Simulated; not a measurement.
Space group Pm-3m (No. 221). a = 3.204 Å, b = 3.204 Å, c = 3.204 Å, α = 90.00°, β = 90.00°, γ = 90.00°
```csv
atom,site,symmetry,x,y,z
In,1b,m-3m,0.5000,0.5000,0.5000
Rh,1a,m-3m,0.0000,0.0000,0.0000
```

Equation of state of this InRh structure (not necessarily the ground state), with shape and atoms relaxed at each volume where symmetry leaves them free. It has no gap at any of these volumes. Computed with DFT r2SCAN, scalar-relativistic, plane waves, PAW.

Cutoff 500 eV; k points 14×14×14 on the computed 2-atom cell (Γ-centred); Gaussian smearing, width 0.10 eV; no spin polarisation.

```tsv
V (Å³/atom)	E − E(largest V) (meV/atom)	P (GPa)
15.462	7.11	12.32
15.956	-20.09	5.59
16.449	-28.33	-0.03
16.943	-20.75	-4.71
17.436	0.00	-8.60
```

Problem. Fit a third-order Birch–Murnaghan equation to E(V).

Solution. V0 = 16.44 Å³/atom, B0 = 171 GPa, B0' = 5.1.

Cost: 5 of the runs behind this (inputs of 2 atoms) took 19 to 86 s of wall time each (median 22 s), on one thread of Intel Xeon at 2.5 GHz (Skylake/Cascade Lake). The hosts were shared, and the program was a development build.
